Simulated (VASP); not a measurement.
MnI2:

```xyz
6
Lattice="4.1600 0.0000 0.0000 -2.0800 3.6027 6.8200 0.0000 0.0000 13.6400" Properties=species:S:1:pos:R:3 pbc="T T T"
Mn    0.0000    0.0000    0.0000
Mn    0.0000    0.0000    6.8200
I     0.0000    2.4018   15.3450
I     2.0800    1.2009    5.1150
I     0.0000    2.4018    8.5250
I     2.0800    1.2009   11.9350
```

Base run:

| Property | Result |
| --- | --- |
| Program | VASP 6.6.1 |
| Functional | PBEsol |
| Potentials or basis | VASP PAW PBE potentials, release 64 (Mn_pv, I) |
| Cutoff | 520 eV |
| k mesh | 6 × 6 × 4 |
| Occupations | gaussian, width 0.05 eV |
| Spin | collinear spin, ferromagnetic start |
| Starting moments | [4.0, 4.0, 0.0, 0.0, 0.0, 0.0] μB |
| Hubbard terms | Mn d U = 4 eV |

Its results: band gap on the k mesh 2.48 eV; pressure -1.2 GPa; net moment 10.00 μB per cell; site moments Mn +4.59; I +0.04 μB; largest force 0.314 eV/Å.

Q: The run is repeated on the same cell with these changes: spin from collinear spin, ferromagnetic start to collinear spin, antiferromagnetic start; moments at the start from [4.0, 4.0, 0.0, 0.0, 0.0, 0.0] to [4.0, -4.0, 0.0, 0.0, 0.0, 0.0]. What comes out?

A: Band gap on the k mesh 2.60 eV; pressure -1.2 GPa; net moment 0.00 μB per cell; site moments Mn +4.58, -4.58; I -0.01, +0.01 μB; largest force 0.317 eV/Å.

Caveats: the PAW data sets were made with another functional, which shifts forces and pressure a little; spin-orbit coupling is left out, which moves the levels of the heavy elements; the cell's inner coordinates are idealised or old, which leaves forces on the atoms.

A k mesh can miss the band edges.

Timing: two timed runs behind this (PBEsol+U single point; inputs of 6 atoms) needed 24 min of wall time each, on one MPI rank of Intel Xeon Platinum 8259CL (Skylake/Cascade Lake). Launch command: `mpirun -np 1 vasp_std > vasp.out`. The hosts were shared with other jobs.
